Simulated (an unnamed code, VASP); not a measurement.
Given: the input of a run of VASP 6.6.1 on MnO.

The input INCAR:

```
SYSTEM = MnO
ALGO = Normal
EDIFF = 1E-6
ENCUT = 520
GGA = RP
ISIF = 2
ISMEAR = -1
ISPIN = 2
IVDW = 13
LASPH = .True.
LCHARG = .False.
LMAXMIX = 4
LORBIT = 11
LREAL = .False.
LWAVE = .False.
MAGMOM = 4 0
NBANDS = 20
NELM = 150
PREC = Accurate
SIGMA = 0.05
```

File KPOINTS:

```
k-points
0
Gamma
  10 10 10
  0 0 0
```

File POSCAR:

```
MnO
1.0
    0.0000000000      2.2386359976      2.2386359976
    2.2386359976      0.0000000000      2.2386359976
    2.2386359976      2.2386359976      0.0000000000
Mn O
1 1
Direct
    0.0000000000      0.0000000000      0.0000000000
    0.5000000000      0.5000000000      0.5000000000
```

Potentials or basis: VASP PAW PBE potentials, release 64 (Mn_pv, O).

Launch:

```sh
$ cat potpaw_PBE.64/Mn_pv/POTCAR potpaw_PBE.64/O/POTCAR > POTCAR
$ mpirun -np 1 vasp_std > vasp.out
```

Q: Translate it to the unnamed code. Potentials there: unnamed-code PAW.

A: As run (the cutoff follows the program's own potentials):

The input input.yaml:

```yaml
crystal:
  lattice:
    - [0.0, 2.2386359976, 2.2386359976]
    - [2.2386359976, 0.0, 2.2386359976]
    - [2.2386359976, 2.2386359976, 0.0]
  atoms:
    - { symbol: Mn, position: [0.0, 0.0, 0.0], spin: 4.0 }
    - { symbol: O, position: [0.5, 0.5, 0.5] }
hamiltonian:
  xc: rpbe
  pseudopotentials: { kind: paw }
  dispersion: d4
magnetization:
  spin_polarized: true
kpoints:
  mp_grid: { grid: [10, 10, 10] }
scf:
  occupations: { method: fermi_dirac, width: 0.05 }
output:
  forces: true
  stress: true
  eigenvalues: true
```

Potentials or basis: unnamed-code PAW.

The run is started by

```sh
$ dft run input.yaml --threads 2 --pin off --max-ram 5120MiB --backend cpu --events-out ev --progress --plain --runs-dir out
```

Both were run:

|  | VASP | unnamed code | unnamed code less VASP |
| --- | --- | --- | --- |
| gap on the k mesh at the Fermi level (eV) | none | none | - |
| pressure (GPa) | -3.1 | -3.2 | -0.15 |
| net moment per atom (μB) | 2.43 | 2.43 | +0.001 |
| size of the moment on the site where the two differ most (μB) | 4.41 | 4.13 | -0.276 |
| dispersion energy (meV/atom) | -660.8 | -660.9 | -0.10 |

Site moments also hang on the region over which each program counts them. A gap of «none» marks a metal or a gap that the smearing closes. The two sets of potentials don't hold the same shells in valence.

Caveats: a cell with one magnetic atom can't hold antiferromagnetic order, which such compounds often take; semilocal functionals often make such compounds metallic where correlation or magnetic order opens a gap, which also shifts bond lengths; pairwise dispersion overbinds metals, which lowers pressure and volume; the PAW data sets were made with another functional, which shifts forces and pressure a little (VASP); the pressure holds a Pulay correction of +0.6 GPa for the finite cutoff (unnamed code); the PAW data sets come from PBE, with cores solved anew for the run's functional, which leaves a small shift of forces and pressure (unnamed code).

Time and hardware:

- unnamed code: 1.9 s of wall time on 2 threads of an Arm Neoverse V2, started by `dft run input.yaml --threads 2 --pin off --max-ram 5120MiB --backend cpu --events-out ev --progress --plain --runs-dir out`.

Each time is that of a single run on a shared host, so it is rough. A time includes anything else that the run computed. The unnamed code was a development build.
